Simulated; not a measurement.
LuPt3, DFT, LDA, PAW with the program's default frozen-core files, scalar-relativistic, run on 1 thread of Arm Neoverse V2 on a shared host.

The cell comes from COD entry 1523563, which wasn't checked; take it as a given geometry. The listed cell was then made from it by scaling, straining or moving an atom.

Command: `dft run input.yaml --threads 1 --pin off --max-ram 4096MiB --backend cpu --events-out ev --progress --plain --runs-dir out`

```yaml
crystal:
  lattice:
    - [3.94646, 0.0, 0.0]
    - [0.0, 3.94646, 0.0]
    - [0.0, 0.0, 4.027]
  atoms:
    - { symbol: Lu, position: [0.0, 0.0, 0.0] }
    - { symbol: Pt, position: [0.0, 0.5, 0.5] }
    - { symbol: Pt, position: [0.5, 0.0, 0.5] }
    - { symbol: Pt, position: [0.5, 0.5, 0.0] }
kpoints:
  mp_grid: { grid: [8, 8, 8] }
scf:
  occupations: { method: fermi_dirac, width: 0.03 }
hamiltonian:
  xc: lda
  pseudopotentials: { kind: paw }
output:
  forces: true
  stress: true
  eigenvalues: true
  efg: { contact_densities: true }
```

Q: How large is the problem that the program sets up?

A: 75 irreducible k-points, 1221 plane waves at Γ, 48 bands.

Q: About how long does it take, and how much memory does it use?

A: 18 s of wall time for 8 SCF iterations, with a peak of 0.51 GiB. Times on shared machines scatter by tens of per cent.

Q: And the same cell and mesh by all-electron PAW (datasets made for this crystal), asked for forces, stress, eigenvalues, efg, on the same hardware?

A: 67 s, peak memory 1 GiB.
